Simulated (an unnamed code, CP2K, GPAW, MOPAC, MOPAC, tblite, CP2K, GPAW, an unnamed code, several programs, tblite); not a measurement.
# ZrSe2: cheap methods against density-functional theory

Aim: run ZrSe2 through methods of unlike cost and see what each gets.

Method: no spin polarisation, static lattice; gaps from single points on the cell relaxed beforehand with r²SCAN+rVV10, in MOPAC, tblite, CP2K, GPAW, the unnamed code (versions at each run).

4 further runs of the same task are left out: 4 set aside as unsound or not needed.

**What was measured.**

From “Stress-Tuned Optical Transitions in Layered 1T-MX2 (M= Hf, Zr, Sn; X= S, Se) Crystals”, 2022, arxiv:2210.12074, for a bulk crystal of ZrSe2: band gap 1.2 eV (indirect).

The runs below are set against these values where they give the same quantity.

## 1. The structure to begin with

It takes space group P-3m1 (No. 164, trigonal). The conventional cell has a = 3.788 Å, b = 3.788 Å, c = 6.180 Å, α = 90.00°, β = 90.00°, γ = 120.00°. Zr (site symmetry -3m) has 6 Se at 2.69 Å as nearest neighbours. Around Se (site symmetry 3m) lie 3 Zr at 2.69 Å.

As a file:

```
Zr Se
1.0
     3.78811    0.00000    0.00000
    -1.89406    3.28060    0.00000
     0.00000    0.00000    6.18006
Zr Se
1 2
Direct
  0.00000 0.00000 0.00000
  0.33333 0.66667 0.25381
  0.66667 0.33333 0.74619
```

The structure type (1T (CdI2) bulk) is imposed and need not be the compound's stable one.

## 2. PM6 (semi-empirical, MOPAC 23.2.5)

The gap of PM6 and PM7 is a difference of Hartree-Fock-like orbital energies, with no screening; it often comes out too large, and it hangs on the parameters.

The input, run.mop:

```
PM6 1SCF GRADIENTS AUX(PRECISION=6) THREADS=1
crystal as a cluster of 3x3x2 conventional cells

Zr 0.000000 1 0.000000 1 0.000000 1
Se 0.000000 1 2.187068 1 1.568561 1
Se 1.894056 1 1.093534 1 4.611502 1
Zr 0.000000 1 0.000000 1 6.180063 1
Se 0.000000 1 2.187068 1 7.748623 1
Se 1.894056 1 1.093534 1 10.791565 1
Zr -1.894056 1 3.280602 1 0.000000 1
Se -1.894056 1 5.467669 1 1.568561 1
Se 0.000000 1 4.374135 1 4.611502 1
Zr -1.894056 1 3.280602 1 6.180063 1
Se -1.894056 1 5.467669 1 7.748623 1
Se 0.000000 1 4.374135 1 10.791565 1
Zr -3.788112 1 6.561203 1 0.000000 1
Se -3.788112 1 8.748271 1 1.568561 1
Se -1.894056 1 7.654737 1 4.611502 1
Zr -3.788112 1 6.561203 1 6.180063 1
Se -3.788112 1 8.748271 1 7.748623 1
Se -1.894056 1 7.654737 1 10.791565 1
Zr 3.788112 1 0.000000 1 0.000000 1
Se 3.788112 1 2.187068 1 1.568561 1
Se 5.682168 1 1.093534 1 4.611502 1
Zr 3.788112 1 0.000000 1 6.180063 1
Se 3.788112 1 2.187068 1 7.748623 1
Se 5.682168 1 1.093534 1 10.791565 1
Zr 1.894056 1 3.280602 1 0.000000 1
Se 1.894056 1 5.467669 1 1.568561 1
Se 3.788112 1 4.374135 1 4.611502 1
Zr 1.894056 1 3.280602 1 6.180063 1
Se 1.894056 1 5.467669 1 7.748623 1
Se 3.788112 1 4.374135 1 10.791565 1
Zr 0.000000 1 6.561203 1 0.000000 1
Se 0.000000 1 8.748271 1 1.568561 1
Se 1.894056 1 7.654737 1 4.611502 1
Zr 0.000000 1 6.561203 1 6.180063 1
Se 0.000000 1 8.748271 1 7.748623 1
Se 1.894056 1 7.654737 1 10.791565 1
Zr 7.576225 1 0.000000 1 0.000000 1
Se 7.576225 1 2.187068 1 1.568561 1
Se 9.470281 1 1.093534 1 4.611502 1
Zr 7.576225 1 0.000000 1 6.180063 1
Se 7.576225 1 2.187068 1 7.748623 1
Se 9.470281 1 1.093534 1 10.791565 1
Zr 5.682168 1 3.280602 1 0.000000 1
Se 5.682168 1 5.467669 1 1.568561 1
Se 7.576225 1 4.374135 1 4.611502 1
Zr 5.682168 1 3.280602 1 6.180063 1
Se 5.682168 1 5.467669 1 7.748623 1
Se 7.576225 1 4.374135 1 10.791565 1
Zr 3.788112 1 6.561203 1 0.000000 1
Se 3.788112 1 8.748271 1 1.568561 1
Se 5.682168 1 7.654737 1 4.611502 1
Zr 3.788112 1 6.561203 1 6.180063 1
Se 3.788112 1 8.748271 1 7.748623 1
Se 5.682168 1 7.654737 1 10.791565 1
Tv 11.364337 1 0.000000 1 0.000000 1
Tv -5.682168 1 9.841805 1 0.000000 1
Tv 0.000000 1 0.000000 1 12.360125 1
```

Launch:

```
$ mopac run.mop
```

The log of the run, shortened:

```text
[...]
           Empirical Formula: Zr18 Se36  =    54 atoms
[...]
     SCF FIELD WAS ACHIEVED
[...]
                                                       MOPAC v23.2.5 Linux
          FINAL HEAT OF FORMATION =      -2649.94699 KCAL/MOL =  -11087.37822 KJ/MOL
          H.o.F. per unit cell    =       -147.21928 KCAL, for 18 unit cells, unit cell = Zr1 Se2
          GRADIENT NORM           =       1292.94813          =       175.94795 PER ATOM
          IONIZATION POTENTIAL    =          6.249693 EV
          HOMO LUMO ENERGIES (EV) =         -6.250 -3.031
          NO. OF FILLED LEVELS    =        144
          MOLECULAR WEIGHT        =       4484.5200         POINT GROUP:  C1
          VOLUME OF UNIT CELL     =       1382.425 CUBIC ANGSTROMS
          DENSITY                 =          5.387 GRAMS/CC
                              A   =         11.364 ANGSTROMS
                              B   =         11.364 ANGSTROMS
                              C   =         12.360 ANGSTROMS
[...]
                             CARTESIAN COORDINATES
   1   Zr        0.000000000     0.000000000     0.000000000
   2   Se        0.000000000     2.187068000     1.568561000
   3   Se        1.894056000     1.093534000     4.611502000
   4   Zr        0.000000000     0.000000000     6.180063000
   5   Se        0.000000000     2.187068000     7.748623000
   6   Se        1.894056000     1.093534000    10.791565000
   7   Zr       -1.894056000     3.280602000     0.000000000
   8   Se       -1.894056000     5.467669000     1.568561000
   9   Se        0.000000000     4.374135000     4.611502000
  10   Zr       -1.894056000     3.280602000     6.180063000
  11   Se       -1.894056000     5.467669000     7.748623000
  12   Se        0.000000000     4.374135000    10.791565000
  13   Zr       -3.788112000     6.561203000     0.000000000
[...]
              NET ATOMIC CHARGES AND DIPOLE CONTRIBUTIONS
  ATOM NO.   TYPE          CHARGE      No. of ELECS.   s-Pop       p-Pop       d-Pop
    1         Zr           0.065172        3.9348     0.50029     1.54971     1.88483
    2         Se          -0.031822        6.0318     1.97625     4.05557
    3         Se          -0.031876        6.0319     1.97629     4.05559
    4         Zr           0.065801        3.9342     0.49982     1.54967     1.88472
    5         Se          -0.031501        6.0315     1.97625     4.05525
    6         Se          -0.031509        6.0315     1.97622     4.05529
    7         Zr           0.064089        3.9359     0.49980     1.55135     1.88476
    8         Se          -0.032156        6.0322     1.97620     4.05595
    9         Se          -0.031396        6.0314     1.97621     4.05519
   10         Zr           0.063281        3.9367     0.50039     1.55141     1.88492
   11         Se          -0.032133        6.0321     1.97629     4.05584
   12         Se          -0.031435        6.0314     1.97628     4.05515
[...]
 * JOB ENDED NORMALLY *
[...]
```

Wall time 13 s (1 thread of Intel Xeon Platinum 8488C (Sapphire Rapids), shared host); peak memory 0.033 GiB.

Gap 3.22 eV. The 54 atoms of the cluster fold only a few k-points onto the zone centre, so gap and energy may not be converged in the cluster's size.

## 3. PM7 (semi-empirical, MOPAC 23.2.5)

The input, run.mop:

```
PM7 1SCF GRADIENTS AUX(PRECISION=6) THREADS=1
crystal as a cluster of 3x3x2 conventional cells

Zr 0.000000 1 0.000000 1 0.000000 1
Se 0.000000 1 2.187068 1 1.568561 1
Se 1.894056 1 1.093534 1 4.611502 1
Zr 0.000000 1 0.000000 1 6.180063 1
Se 0.000000 1 2.187068 1 7.748623 1
Se 1.894056 1 1.093534 1 10.791565 1
Zr -1.894056 1 3.280602 1 0.000000 1
Se -1.894056 1 5.467669 1 1.568561 1
Se 0.000000 1 4.374135 1 4.611502 1
Zr -1.894056 1 3.280602 1 6.180063 1
Se -1.894056 1 5.467669 1 7.748623 1
Se 0.000000 1 4.374135 1 10.791565 1
Zr -3.788112 1 6.561203 1 0.000000 1
Se -3.788112 1 8.748271 1 1.568561 1
Se -1.894056 1 7.654737 1 4.611502 1
Zr -3.788112 1 6.561203 1 6.180063 1
Se -3.788112 1 8.748271 1 7.748623 1
Se -1.894056 1 7.654737 1 10.791565 1
Zr 3.788112 1 0.000000 1 0.000000 1
Se 3.788112 1 2.187068 1 1.568561 1
Se 5.682168 1 1.093534 1 4.611502 1
Zr 3.788112 1 0.000000 1 6.180063 1
Se 3.788112 1 2.187068 1 7.748623 1
Se 5.682168 1 1.093534 1 10.791565 1
Zr 1.894056 1 3.280602 1 0.000000 1
Se 1.894056 1 5.467669 1 1.568561 1
Se 3.788112 1 4.374135 1 4.611502 1
Zr 1.894056 1 3.280602 1 6.180063 1
Se 1.894056 1 5.467669 1 7.748623 1
Se 3.788112 1 4.374135 1 10.791565 1
Zr 0.000000 1 6.561203 1 0.000000 1
Se 0.000000 1 8.748271 1 1.568561 1
Se 1.894056 1 7.654737 1 4.611502 1
Zr 0.000000 1 6.561203 1 6.180063 1
Se 0.000000 1 8.748271 1 7.748623 1
Se 1.894056 1 7.654737 1 10.791565 1
Zr 7.576225 1 0.000000 1 0.000000 1
Se 7.576225 1 2.187068 1 1.568561 1
Se 9.470281 1 1.093534 1 4.611502 1
Zr 7.576225 1 0.000000 1 6.180063 1
Se 7.576225 1 2.187068 1 7.748623 1
Se 9.470281 1 1.093534 1 10.791565 1
Zr 5.682168 1 3.280602 1 0.000000 1
Se 5.682168 1 5.467669 1 1.568561 1
Se 7.576225 1 4.374135 1 4.611502 1
Zr 5.682168 1 3.280602 1 6.180063 1
Se 5.682168 1 5.467669 1 7.748623 1
Se 7.576225 1 4.374135 1 10.791565 1
Zr 3.788112 1 6.561203 1 0.000000 1
Se 3.788112 1 8.748271 1 1.568561 1
Se 5.682168 1 7.654737 1 4.611502 1
Zr 3.788112 1 6.561203 1 6.180063 1
Se 3.788112 1 8.748271 1 7.748623 1
Se 5.682168 1 7.654737 1 10.791565 1
Tv 11.364337 1 0.000000 1 0.000000 1
Tv -5.682168 1 9.841805 1 0.000000 1
Tv 0.000000 1 0.000000 1 12.360125 1
```

Launch:

```
$ mopac run.mop
```

The log of the run:

```text
be used
 *  1SCF       - DO 1 SCF AND THEN STOP
 *  THREADS=1  - MULTI-THREADING NOT USED
 *  T=         - A TIME OF 172800.0 SECONDS REQUESTED
 *  DUMP=N     - RESTART FILE WRITTEN EVERY 7200.0 SECONDS REQUESTED
 *  AUX        - OUTPUT AUXILIARY INFORMATION
 *  GRADIENTS  - ALL GRADIENTS TO BE PRINTED
 *******************************************************************************
PM7 1SCF GRADIENTS AUX(PRECISION=6) THREADS=1
 crystal as a cluster of 3x3x2 conventional cells

   ATOM   CHEMICAL          X               Y               Z
  NUMBER   SYMBOL      (ANGSTROMS)     (ANGSTROMS)     (ANGSTROMS)

     1      Zr          0.00000000  *   0.00000000  *   0.00000000  *
     2      Se          0.00000000  *   2.18706800  *   1.56856100  *
     3      Se          1.89405600  *   1.09353400  *   4.61150200  *
[... 53 lines of this table left out ...]
    57      Tv          0.00000000  *   0.00000000  *  12.36012500  *

                   THE SYSTEM IS A SOLID

                UNIT CELL TRANSLATION VECTORS

              X                Y              Z
    T1 =    11.3643370      0.0000000      0.0000000
    T2 =    -5.6821680      9.8418050      0.0000000
    T3 =     0.0000000      0.0000000     12.3601250

          CARTESIAN COORDINATES

    NO.       ATOM           X           Y           Z

     1        Zr          0.0000      0.0000      0.0000
     2        Se          0.0000      2.1871      1.5686
     3        Se          1.8941      1.0935      4.6115
[... 50 lines of this table left out ...]
    54        Se          5.6822      7.6547     10.7916

 General Reference for PM7:
 "Optimization of Parameters for Semiempirical Methods VI: More Modifications to the
 NDDO Approximations and Re-optimization of Parameters", J. J. P. Stewart, J. Mol. Mod., 1:32, 19 (2013)

           Empirical Formula: Zr18 Se36  =    54 atoms

      RHF CALCULATION, NO. OF DOUBLY OCCUPIED LEVELS = 144

 ALL CONVERGERS ARE NOW FORCED ON
 SHIFT=10, PULAY ON, CAMP-KING ON
 AND ITERATION COUNTER RESET

                   THE SYSTEM IS A SOLID

                UNIT CELL TRANSLATION VECTORS

              X                Y              Z
    T1 =    11.3643370      0.0000000      0.0000000
    T2 =    -5.6821680      9.8418050      0.0000000
    T3 =     0.0000000      0.0000000     12.3601250

 -------------------------------------------------------------------------------
 PM7 1SCF GRADIENTS AUX(PRECISION=6) THREADS=1
 crystal as a cluster of 3x3x2 conventional cells

     1SCF WAS SPECIFIED, SO BFGS WAS NOT USED
     SCF FIELD WAS ACHIEVED

                              PM7 CALCULATION
                                                       MOPAC v23.2.5 Linux

          FINAL HEAT OF FORMATION =      14541.83629 KCAL/MOL =   60843.04305 KJ/MOL

          Calculated Heat of Formation is very large, re-run using keyword 'CHECK'

          H.o.F. per unit cell    =        807.87979 KCAL, for 18 unit cells, unit cell = Zr1 Se2

          GRADIENT NORM           =       9552.62063          =       1299.94701 PER ATOM
          IONIZATION POTENTIAL    =          6.190842 EV
          HOMO LUMO ENERGIES (EV) =         -6.191 -3.608
          NO. OF FILLED LEVELS    =        144
          MOLECULAR WEIGHT        =       4484.5200         POINT GROUP:  C1

          VOLUME OF UNIT CELL     =       1382.425 CUBIC ANGSTROMS

[... 32 lines left out ...]
       FINAL  POINT  AND  DERIVATIVES
[... 147 lines left out ...]
    146         49 Zr    CARTESIAN Y     6.561203     -4.933576  KCAL/ANGSTROM
    147         49 Zr    CARTESIAN Z     0.000000      2.601592  KCAL/ANGSTROM
    148         50 Se    CARTESIAN X     3.788112      0.503980  KCAL/ANGSTROM
    149         50 Se    CARTESIAN Y     8.748271     -0.301953  KCAL/ANGSTROM
    150         50 Se    CARTESIAN Z     1.568561   -677.423319  KCAL/ANGSTROM
    151         51 Se    CARTESIAN X     5.682168     -0.328428  KCAL/ANGSTROM
    152         51 Se    CARTESIAN Y     7.654737     -0.059097  KCAL/ANGSTROM
    153         51 Se    CARTESIAN Z     4.611502    678.034118  KCAL/ANGSTROM
    154         52 Zr    CARTESIAN X     3.788112      5.511556  KCAL/ANGSTROM
    155         52 Zr    CARTESIAN Y     6.561203      2.944069  KCAL/ANGSTROM
    156         52 Zr    CARTESIAN Z     6.180063      0.679438  KCAL/ANGSTROM
    157         53 Se    CARTESIAN X     3.788112      2.410872  KCAL/ANGSTROM
    158         53 Se    CARTESIAN Y     8.748271     -1.819246  KCAL/ANGSTROM
    159         53 Se    CARTESIAN Z     7.748623   -678.058825  KCAL/ANGSTROM
    160         54 Se    CARTESIAN X     5.682168      2.840598  KCAL/ANGSTROM
    161         54 Se    CARTESIAN Y     7.654737     -0.369998  KCAL/ANGSTROM
    162         54 Se    CARTESIAN Z    10.791565    677.554253  KCAL/ANGSTROM
    163         55 Tv    CARTESIAN X    11.364337  -3473.429632  KCAL/ANGSTROM
    164         55 Tv    CARTESIAN Y     0.000000  -2006.202779  KCAL/ANGSTROM
    165         55 Tv    CARTESIAN Z     0.000000  -1355.389532  KCAL/ANGSTROM
    166         56 Tv    CARTESIAN X    -5.682168     -0.878780  KCAL/ANGSTROM
    167         56 Tv    CARTESIAN Y     9.841805  -4010.601326  KCAL/ANGSTROM
    168         56 Tv    CARTESIAN Z     0.000000   1356.500656  KCAL/ANGSTROM
    169         57 Tv    CARTESIAN X     0.000000     -1.837922  KCAL/ANGSTROM
    170         57 Tv    CARTESIAN Y     0.000000     -0.198773  KCAL/ANGSTROM
    171         57 Tv    CARTESIAN Z    12.360125  -6233.719285  KCAL/ANGSTROM

   ATOM   CHEMICAL          X               Y               Z
  NUMBER   SYMBOL      (ANGSTROMS)     (ANGSTROMS)     (ANGSTROMS)

     1      Zr          0.00000000  *   0.00000000  *   0.00000000  *
     2      Se          0.00000000  *   2.18706800  *   1.56856100  *
     3      Se          1.89405600  *   1.09353400  *   4.61150200  *
[... 53 lines of this table left out ...]
    57      Tv          0.00000000  *   0.00000000  *  12.36012500  *

                             CARTESIAN COORDINATES

   1   Zr        0.000000000     0.000000000     0.000000000
   2   Se        0.000000000     2.187068000     1.568561000
   3   Se        1.894056000     1.093534000     4.611502000
[... 50 lines of this table left out ...]
  54   Se        5.682168000     7.654737000    10.791565000

           Empirical Formula: Zr18 Se36  =    54 atoms

                  EIGENVALUES
 -23.53400 -23.49608 -23.47118 -23.47077 -23.43294 -23.43265 -23.42202 -23.42165
 -23.40490 -23.40438 -23.39181 -23.39156 -23.36573 -23.36535 -23.02702 -23.00779
 -22.99748 -22.97825 -22.97692 -22.96684 -22.93928 -22.92928 -22.67496 -22.67456
[... 35 lines of this table left out ...]
  19.77243  24.50222

              NET ATOMIC CHARGES AND DIPOLE CONTRIBUTIONS

  ATOM NO.   TYPE          CHARGE      No. of ELECS.   s-Pop       p-Pop       d-Pop
    1         Zr           1.744185        2.2558     0.34313     0.04479     1.86790
    2         Se          -0.815590        6.8156     1.93684     4.87875
    3         Se          -0.862658        6.8627     1.93761     4.92505
[... 50 lines of this table left out ...]
   54         Se          -0.828960        6.8290     1.93701     4.89195

          ATOMIC ORBITAL ELECTRON POPULATIONS

     Atom    s        px        py        pz      x^2-y^2     xz        z^2       yz        xy
    1 Zr   0.34313   0.01358   0.01368   0.01752   0.40045   0.39936   0.26529   0.40211   0.40069
    2 Se   1.93684   1.64780   1.62802   1.60293
    3 Se   1.93761   1.66020   1.67130   1.59356
[... 50 lines of this table left out ...]
   54 Se   1.93701   1.64543   1.64793   1.59859

 **********************
 *                    *
 * JOB ENDED NORMALLY *
 *                    *
 **********************

 TOTAL JOB TIME:            46.43 SECONDS

 == MOPAC DONE ==
```

Run time: 47 s. Hardware: 1 thread of Intel Xeon Platinum 8488C (Sapphire Rapids), shared host; peak memory 0.043 GiB.

Gap 2.58 eV. The 54 atoms of the cluster fold only a few k-points onto the zone centre, so gap and energy may not be converged in the cluster's size. The state is unphysical (a heat of formation of +269 kcal/mol an atom), so these numbers say nothing of the crystal.

## 4. GFN1-xTB (tight binding, tblite 0.8.0)

The input, run.py:

```python
import json
from ase import Atoms
from ase.build import make_supercell
from ase.units import Bohr, GPa, Hartree
from tblite.interface import Calculator

atoms = Atoms(['Zr', 'Se', 'Se'],
              cell=[[3.788112, -0.0, 0.0], [-1.894056, 3.280602, -0.0], [0.0, -0.0, 6.180063]],
              scaled_positions=[[0.0, 0.0, 0.0], [0.333333, 0.666667, 0.25381], [0.666667, 0.333333, 0.74619]],
              pbc=True)
cluster = make_supercell(atoms, [[3, 0, 0], [0, 3, 0], [0, 0, 2]])
calc = Calculator('GFN1-xTB', cluster.numbers, cluster.positions / Bohr, lattice=cluster.cell[:] / Bohr, periodic=cluster.pbc)
calc.set('temperature', 0.02 / Hartree)
calc.set('max-iter', 150)
res = calc.singlepoint()
levels = res.get('orbital-energies') * Hartree
nv = round(res.get('orbital-occupations').sum() / 2)
cells = len(cluster) // len(atoms)
out = {'energy_per_cell': res.get('energy') * Hartree / cells, 'homo': levels[nv - 1], 'lumo': levels[nv],
       'stress': (-res.get('virial') * Hartree / cluster.get_volume() / GPa).tolist(), 'charges': res.get('charges')[:len(atoms)].tolist(), 'electrons': 2 * nv / cells}
json.dump(out, open('results.json', 'w'))
for key, value in out.items():
    print(key, value)
```

Launch:

```
$ python run.py
```

The log of the run:

```text
------------------------------------------------------------
  cycle        total energy    energy error   density error
------------------------------------------------------------
      1     -141.1334390911  -1.4102001E+02   9.9456249E-01
      2     -14.57313248480   1.2656031E+02   2.7797024E+00
      3     -136.8331461474  -1.2226001E+02   8.3089296E-01
      4     -146.6927807488  -9.8596346E+00   3.6526626E-01
      5     -146.6370972757   5.5683473E-02   3.4142235E-01
      6     -148.0767970305  -1.4396998E+00   1.8653042E-01
      7     -148.5870878906  -5.1029086E-01   6.6068920E-02
      8     -148.6344132913  -4.7325401E-02   3.7851455E-02
      9     -148.6434205876  -9.0072963E-03   2.9469573E-02
     10     -148.6571181788  -1.3697591E-02   4.5030983E-03
     11     -148.6574525465  -3.3436775E-04   6.0450662E-05
     12     -148.6574526103  -6.3742846E-08   2.4734325E-05
     13     -148.6574526262  -1.5943613E-08   3.2384013E-06
------------------------------------------------------------

energy_per_cell -224.7319627117005
homo -6.068612278861007
lumo -5.651719757170898
stress [[0.6363174892136106, -0.00016839662345498007, 7.320302670681856e-05], [-0.0001683966234549023, 0.6361052808607511, -3.999830194036735e-06], [7.320302670683435e-05, -3.9998301939030675e-06, -5.725297445275781]]
charges [0.7405509056766111, -0.37026603291388144, -0.37030087788185667]
electrons 16.0
```

Gap 0.42 eV; pressure -1.5 GPa. The 54 atoms of the cluster fold only a few k-points onto the zone centre, so gap and energy may not be converged in the cluster's size.

Further single points at scaled volumes (the reference cell, shape and fractional coordinates held; logs not shown):

```csv
volume (Å³/atom),"energy (meV/atom, from the lowest)"
22.53,61.5
24.06,5.2
25.60,0.0
27.14,29.4
28.67,82.7
```

A third-order Birch-Murnaghan fit gives V₀ = 25.01 Å³ an atom and B₀ = 68 GPa, with shape and fractional coordinates held. In a layered crystal such scaling stretches the stiff bonds within the layers too, so it hides the weak binding between them.

(Part 1 of 2 ends here.)
